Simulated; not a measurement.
# Ag3PSe4: a short molecular-dynamics run

A trajectory of Ag3PSe4, a database structure with 16 atoms that was not relaxed first: 40 steps of 3 fs at constant energy, with velocities drawn for 300 K.

Method: DFT PBE, plane waves, PAW, scalar-relativistic, no spin polarisation.

## 1. The system as given

The cell holds 16 atoms (Ag6P2Se8): a = 7.703 Å, b = 6.672 Å, c = 6.390 Å, α = 90.00°, β = 90.00°, γ = 90.00°.

As a file:

```xyz
16
Lattice="7.7026 0.0000 0.0000 0.0000 6.6718 0.0000 0.0000 0.0000 6.3903" Properties=species:S:1:pos:R:3 pbc="T T T"
Se    3.8513    2.4001    0.8355
Se    0.0000    4.2717    4.0307
Se    1.9757    0.8956    4.0424
Se    1.8756    5.7762    0.8473
Se    5.7269    0.8956    4.0424
Se    5.8270    5.7762    0.8473
P     3.8513    4.4724    6.3302
P     0.0000    2.1994    3.1351
Ag    3.8513    2.3477    3.1911
Ag    0.0000    4.3240    6.3863
Se    3.8513    4.5450    4.1870
Se    0.0000    2.1268    0.9918
Ag    1.9534    1.1480    6.3034
Ag    1.8979    5.5238    3.1082
Ag    5.7492    1.1480    6.3034
Ag    5.8047    5.5238    3.1082
```

## 2. Dynamics

Contents of input.yaml:

```yaml
crystal:
  lattice:
    - [7.702604, 0.0, 0.0]
    - [0.0, 6.671783, 0.0]
    - [0.0, 0.0, 6.390286]
  atoms:
    - { symbol: Se, position: [0.5, 0.35974, 0.13075] }
    - { symbol: Se, position: [0.0, 0.64026, 0.63075] }
    - { symbol: Se, position: [0.2565, 0.13423, 0.63259] }
    - { symbol: Se, position: [0.2435, 0.86577, 0.13259] }
    - { symbol: Se, position: [0.7435, 0.13423, 0.63259] }
    - { symbol: Se, position: [0.7565, 0.86577, 0.13259] }
    - { symbol: P, position: [0.5, 0.67035, 0.9906] }
    - { symbol: P, position: [0.0, 0.32965, 0.4906] }
    - { symbol: Ag, position: [0.5, 0.35189, 0.49937] }
    - { symbol: Ag, position: [0.0, 0.64811, 0.99937] }
    - { symbol: Se, position: [0.5, 0.68123, 0.65521] }
    - { symbol: Se, position: [0.0, 0.31877, 0.15521] }
    - { symbol: Ag, position: [0.2536, 0.17207, 0.9864] }
    - { symbol: Ag, position: [0.2464, 0.82793, 0.4864] }
    - { symbol: Ag, position: [0.7464, 0.17207, 0.9864] }
    - { symbol: Ag, position: [0.7536, 0.82793, 0.4864] }
kpoints:
  mp_grid: { grid: [2, 2, 3] }
magnetization:
  spin_polarized: false
scf:
  occupations: { method: fermi_dirac, width: 0.1 }
hamiltonian:
  pseudopotentials: { kind: paw }
  xc: pbe
basis:
  ecutwfc: 420
md:
  timestep: 3.0
  n_steps: 40
  ensemble: nve
  temperature: 300.0
  initial_velocities: maxwell_boltzmann
  seed: 545409
```

Command:

```console
$ dft run input.yaml --threads 2 --pin off --max-ram 2560MiB --backend cpu --events-out ev --progress --plain --runs-dir out
```

What does the calculation give? Wanted: temperature, first and last step; temperature, second half; potential energy, second half; largest change of the total energy; mean square displacement, second half.

As calculated:

| quantity | value |
| --- | --- |
| length | 40 steps of 3 fs |
| temperature, first and last step | 300 and 1244 K |
| temperature, second half | mean 1306 K, from 612 to 1834 K |
| potential energy, second half | -122 meV/atom from the start |
| largest change of the total energy | 1.15 meV/atom |
| mean square displacement, second half | Se 0.104, Ag 0.065, P 0.030 Å² |

In words: The temperature starts at 300 K and averages 1306 K in the second half, where it ranges from 612 to 1834 K; the start was no minimum (force components up to 3.5 eV/Å), and the potential energy that it sheds (122 meV/atom) turns into motion. The total energy strays from its start by at most 1.15 meV/atom, 0.7 % of the mean kinetic energy, so a step of 3 fs is short enough over this time. No atom gets farther than 0.52 Å from its start, with the drift of the whole removed, against a typical distance of 2.2 Å between sites at the start. 120 fs on 16 atoms is far too short and small for converged averages. The k-mesh is coarse for this cell.

Time and hardware: the run behind this (16 atoms in its input) took 4.2 min on 2 threads of Intel Xeon 6975P-C (Granite Rapids). The host was shared with other jobs. The program was a development build.
